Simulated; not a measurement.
## SCF questions for Sr₂RuO₄

System: Sr₂RuO₄, an experimental structure (space group I4/mmm); the cell holds 7 atoms. Source: COD entry 2002465, which need not be the ambient phase.

```yaml
crystal:
  lattice:
    - [-1.93550, 1.93550, 6.35100]
    - [1.93550, -1.93550, 6.35100]
    - [1.93550, 1.93550, -6.35100]
  atoms:
    - { symbol: Sr, position: [0.35380, 0.35380, 0.00000] }
    - { symbol: Sr, position: [0.64620, 0.64620, 0.00000] }
    - { symbol: Ru, position: [0.00000, 0.00000, 0.00000] }
    - { symbol: O, position: [0.50000, 0.00000, 0.50000] }
    - { symbol: O, position: [0.00000, 0.50000, 0.50000] }
    - { symbol: O, position: [0.16300, 0.16300, 0.00000] }
    - { symbol: O, position: [0.83700, 0.83700, 0.00000] }
```

Site labels below count the atoms in this order, from 1.

These are results of DFT, PBE, PAW, plane waves, scalar-relativistic, not measurements.

| Setting | Value |
| --- | --- |
| Plane-wave cutoff | 420 eV |
| k-point mesh | 5×5×7 (Γ-centred) |
| Occupations | Gaussian smearing, 0.02 eV |
| Spin | collinear, starting moments Ru3 2.00 μB |

Moments by site are taken inside atomic spheres; the rest lies between them.

The starting density is a sum of atomic densities. β is the mixing step of the charge; the magnetisation has a step of its own, which the program sets unless it is named.

A small moment in a metal is sensitive to the mesh and the smearing. With one magnetic atom in the cell its copies can only be parallel; orders in a larger cell may lie lower. Only one magnetic start was run, with no search, so the state need not be the lowest.

The mesh has less symmetry than the lattice, which lowers the symmetry of the run.

Default run: converged in 22 iterations, spin-polarised, site moments Ru3 0.30 μB, total 0.57 μB per cell, no gap on the k-mesh. The search for lower states is off, and runs that name a mixer don't switch to direct minimisation.

(1) Outcome with MSR1 mixing, preconditioner Resta (limit 40 iterations)?

(2) Change to 2 bands beyond the filled ones (limit 40 iterations). Does it converge, and to what?

(3) Change to one k-point (Gamma), no switch to direct minimisation (limit 40 iterations). Does it converge, and to what?

(4) Change to Anderson, β 0.5, backtracking line search (limit 40 iterations). Does it converge, and to what?

Results:

(1) Converged in 32 iterations: the same free energy, Resta's filter was dropped, as the levels read as a metal's, so the mixing went unfiltered.

(2) Converged in 22 iterations: the same free energy.

(3) Converged in 24 iterations: free energy shifted by +1471 meV/atom, forces change by up to 4.136 eV/Å, pressure 14.2 GPa against 2.7, moments Ru3 0.76, O6 0.32, O7 0.32 μB against Ru3 0.30.

(4) Converged in 22 iterations: the same free energy.

Timing: 5 timed runs behind this (inputs of 7 atoms) took 1.4 to 41 s of wall time each (median 32 s), on 2 threads (processor not recorded). The program was a development build.
